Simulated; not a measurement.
## Hg3Te2Br2, one structure, two calculations

Cell: a Materials Project structure (computed, not necessarily an observed phase), atoms as given.

Space group I2_13 (No. 199); a = 9.7544 Å.

| site | Wyckoff | site symmetry | x | y | z |
| --- | --- | --- | --- | --- | --- |
| Hg | 12b | 2.. | 0.0000 | 0.7500 | 0.1929 |
| Te | 8a | .3. | 0.2253 | 0.7253 | 0.7747 |
| Br | 8a | .3. | 0.9878 | 0.4878 | 0.0122 |

One atom of each set is listed; the run and its k-mesh use a cell of 14 atoms with edges of 8.45, 8.45, 8.45 Å.

First run. All values are calculated (DFT, PBE, plane waves and PAW, scalar-relativistic, 420 eV cutoff, Γ-centred 4×4×4 k-points, Fermi–Dirac smearing 0.02 eV), not measured.

```tsv
site	V_zz (10²¹ V/m²)	η
Hg	-42.6	0.20
Te	-13.01	0.00
Br	-10.34	0.00
```

Second run. The same atoms and settings, except that the functional is r2SCAN and the cutoff is 500 eV.

Question: What does the second run give?

Answer: 

```csv
site,V_zz,η,change of V_zz
Hg,-49.6,0.17,-6.99
Te,-13.61,0.00,-0.60
Br,-9.57,0.00,+0.77
```

The largest change of V_zz is on Hg, from -42.6 to -49.6. In per cent, |V_zz| changes by +16 on Hg, +5 on Te, -7 on Br (all sites that start above 0.5).

Spin–orbit coupling is left out, which by the program's warning shifts gradients at and beside heavy atoms such as Hg by some per cent, and by up to a factor of two.

Time and hardware: of two timed runs behind this (inputs of 14 atoms), the shorter needed 55 s of wall time and the longer 1.8 min, on one thread of Arm Neoverse V2. Launch command: `dft run input.yaml --threads 1 --pin off --max-ram 2560MiB --backend cpu --events-out ev --progress --plain --runs-dir out`. The hosts were shared, and the program was a development build.
